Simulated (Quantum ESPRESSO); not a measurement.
ZrIr:

```
Ir Zr
1.0
     3.31800    0.00000    0.00000
     0.00000    3.31800    0.00000
     0.00000    0.00000    3.31800
Ir Zr
1 1
Direct
  0.00000 0.00000 0.00000
  0.50000 0.50000 0.50000
```

* Program: Quantum ESPRESSO 7.5
* Task: single point
* Functional: PBE
* Potentials or basis: SSSP 1.3 efficiency PBE
* Cutoff: 748 eV
* Density cutoff: 5987 eV
* k mesh: 8 × 8 × 8
* Occupations: fermi-dirac, width 0.05 eV
* Spin: no spin polarisation

On this cell: pressure -2.6 GPa; largest force zero by symmetry; band gap on the k mesh none (metal or under the smearing width).

The same run follows on a disturbed copy (atoms moved at random, drawn with an rms of 0.05 Å):

```
CELL_PARAMETERS angstrom
3.31800 0.00000 0.00000
0.00000 3.31800 0.00000
0.00000 0.00000 3.31800
ATOMIC_POSITIONS crystal
Ir 0.00214 0.98991 0.99657
Zr 0.49988 0.49092 0.48692
```

Problem. What changes?

Solution. The energy (extrapolated to zero smearing) moves by +1.3 meV/atom; pressure -2.6 GPa; largest force 0.152 eV/Å; band gap on the k mesh none (metal or under the smearing width).

Forces on the atoms (eV/Å):
```
Ir  -0.035  0.016 -0.148
Zr   0.035 -0.016  0.148
```

Timing: of two timed runs behind this (PBE single point; inputs of 2 atoms), the shorter took 35 s of wall time and the longer 2.7 min, on one thread of Arm Neoverse V1. Launch command of the longer: `OMP_NUM_THREADS=1 pw.x -in pw.in > pw.out`. The hosts were shared with other jobs, which can slow a run.
